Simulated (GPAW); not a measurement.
**AlPt: relaxation of cell and atoms with PBEsol+D3(BJ)+ATM**

AlPt:

```
Pt Al
1.0
     3.09155    0.00000    0.00000
     0.00000    3.09155    0.00000
     0.00000    0.00000    3.09155
Pt Al
1 1
Direct
  0.50000 0.50000 0.50000
  0.00000 0.00000 0.00000
```

Measurements of this composition are mostly on another form, of space group No. 198.

| Quantity | Value |
| --- | --- |
| Program | GPAW 26.7.0 |
| Task | relaxation of cell and atoms |
| Functional | PBEsol |
| Dispersion | D3(BJ)+ATM |
| Potentials or basis | PAW data sets generated in the run's folder for this functional |
| Cutoff | 600 eV |
| Basis | pw |
| k mesh | 9 × 9 × 9 |
| Occupations | fermi-dirac, width 0.05 eV |
| Spin | no spin polarisation |
| Maxiter | 150 |
| Optimizer | BFGS |
| Fmax | 0.02 eV/Å |
| Max steps | 60 |
| Convergence | density=1e-05 forces=0.0001 |

```yaml
Relaxed_volume: 14.04 Å³/atom
Relaxed_cell: a = 3.039 Å, b = 3.039 Å, c = 3.039 Å, α = 90.00°, β = 90.00°, γ = 90.00°
Space_group_after_relaxing_to_0.05_Å: Pm-3m (No. 221)
Energy_gained_by_relaxing: 23.5 meV/atom
Ionic_steps: 4
Pressure_after_relaxing: 0.0 GPa
Band_gap_on_the_k_mesh: none (metal or under the smearing width)
Dispersion_energy_per_atom: -0.500 eV
```

Step by step:
```tsv
step	energy change (eV)	largest force (eV/Å)	pressure (GPa)	volume (Å³)
1	0.0000	0.0000	-9.77	29.55
2	-0.0286	0.0000	-6.37	28.98
3	-0.0470	0.0000	0.51	28.01
4	-0.0471	0.0000	-0.02	28.08
```

Final structure:
```xyz
2
Lattice="3.0394 0.0000 0.0000 0.0000 3.0394 0.0000 0.0000 0.0000 3.0394" Properties=species:S:1:pos:R:3 pbc="T T T"
Pt    1.5197    1.5197    1.5197
Al    0.0000    0.0000    0.0000
```

Levels at points of the mesh, in eV from the Fermi level:
```tsv
k point	band 7	band 8	band 9	band 10	band 11	band 12
(0.00, 0.00, 0.00)	-2.73	-2.73	-2.73	4.00	4.00	4.00
```

Run time: 30 s on 1 thread of Intel(R) Xeon(R) 6975P-C (Granite Rapids), with other jobs on the host, peak memory 0.2 GiB.

Caveat: the real-space grid changes only in steps as the cell moves; pairwise dispersion overbinds metals, which lowers pressure and volume. The run has no spin-orbit coupling, so splittings on Pt are missing.
